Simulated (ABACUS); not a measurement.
SrHg:

```
Hg Sr
1.0
     3.95500    0.00000    0.00000
     0.00000    3.95500    0.00000
     0.00000    0.00000    3.95500
Hg Sr
1 1
Direct
  0.00000 0.00000 0.00000
  0.50000 0.50000 0.50000
```

```yaml
Program: ABACUS 3.10.1
Task: single point
Functional: PBE
Potentials_or_basis: PseudoDojo NC SR 0.4.1 PBE standard
Cutoff: 925 eV
Density_cutoff: 3701 eV
Basis: plane waves
k_mesh: 7 × 7 × 7
Occupations: fermi-dirac, width 0.05 eV
Spin: no spin polarisation
```

On this cell: pressure 1.7 GPa; largest force zero by symmetry; band gap on the k mesh none (metal or under the smearing width).

The same run follows on a disturbed copy (atoms moved at random, drawn with an rms of 0.05 Å):

```
Hg Sr
1.0
     3.95500    0.00000    0.00000
     0.00000    3.95500    0.00000
     0.00000    0.00000    3.95500
Hg Sr
1 1
Direct
  0.00675 0.99827 0.99199
  0.49379 0.50458 0.50306
```

**Question.** What changes?

**Answer.** The energy (extrapolated to zero smearing) moves by +2.3 meV/atom; pressure 1.7 GPa; largest force 0.126 eV/Å; band gap on the k mesh none (metal or under the smearing width).

Forces in eV/Å, atoms in the order of the input:
```
Hg  -0.090  0.044  0.077
Sr   0.090 -0.044 -0.077
```

Run times: of two timed runs behind this (PBE single point; inputs of 2 atoms), the shorter needed 4.8 s of wall time and the longer 48 s, on 4 MPI ranks of AMD EPYC 7B13 (Zen 3). Launch command: `OMP_NUM_THREADS=1 mpirun -np 4 abacus > log`. The hosts were shared, so the times are rough.
